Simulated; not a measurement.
## Compressing AlCu₃: a fit and a missing row

AlCu₃, Fm-3m, a = 5.854 Å. The structure is a Materials Project entry; whether it is the stable form wasn't checked. The program: PBE, PAW, 420 eV, Γ-centred 12×12×12 mesh on 4 atoms, Gaussian smearing 0.10 eV; no spin polarisation. Symmetry fixes shape and atoms, so the cell is only scaled; pressure is positive in compression.

| V (Å³/atom) | P (GPa) |
| --- | --- |
| 11.036 | ? |
| 11.412 | 15.63 |
| 11.788 | 9.50 |
| 12.165 | 4.33 |
| 12.541 | -0.01 |
| 12.917 | -3.67 |
| 13.293 | -6.74 |
| 13.795 | -10.07 |

**Question.** Take V0 = 12.541 Å³/atom, count pressures from its P0 = -0.01 GPa, fit the third-order Birch–Murnaghan form to the other rows, and predict the missing pressure.

**Answer.** With the Eulerian strain f = ½[(V0/V)^(2/3) − 1] and y = (P − P0)/[3f(1 + 2f)^(5/2)], the form is the line y = B0 + 1.5 B0 (B0′ − 4) f. Rows (f, y): 0.03246, 137.2; 0.02107, 135.7; 0.01025, 134.2; -0.00975, 131.4; -0.01904, 129.8; -0.03078, 127.7. Means f = 0.0007017, y = 132.67; Σ(Δf)² = 0.003005, ΣΔfΔy = 0.4466; the slope is their ratio. y = 132.6 + 148.6 f GPa, so B0 = 132.6 GPa and B0′ = 4 + 2 × (148.6)/(3 × 132.6) = 4.75. At V = 11.036, f = 0.04448, y = 139.21 and P = 22.98 GPa. The run gave 22.94 GPa, so the fit is 0.04 GPa too high, a small miss on the scale of the series.

The pressure rises ever more steeply as the cell shrinks, and the normalised pressure y increases with compression through every fitted row, which is why B0′ comes out above 4. In a copper-rich metal this stiffening is expected: the filled Cu 3d shells are pushed into overlap and their repulsion grows quickly, while the kinetic energy of the sp electrons shared with aluminium also rises. B0 of 132.6 GPa lies much nearer to elemental copper than to the softer aluminium, in keeping with the composition.

The missing row lies beyond the compressed end of the fit, so the close agreement is a real, if short, extrapolation. The small overshoot probably reflects a slight flattening of y towards compression, which a straight line in f cannot follow. The smooth curve gives no sign of an abrupt electronic change in this range. It says nothing about resistance to shear, however, and bcc-derived Cu–Al phases are known for a soft shear mode linked to their martensitic transformation.

Wall time of the runs with 4 atoms in the input, where recorded: PBE single point (7 runs), 5.9 to 8.3 s each on one thread of Intel Xeon Platinum 8259CL (Skylake/Cascade Lake); PBE cell relaxation, 19 s on one thread of Intel Xeon 6975P-C (Granite Rapids). Launch command: `dft run input.yaml --threads 1 --pin off --max-ram 2560MiB --backend cpu --events-out ev --progress --plain --runs-dir out`. Each time covers all that its run computed. The hosts were shared, and the program was a development build.
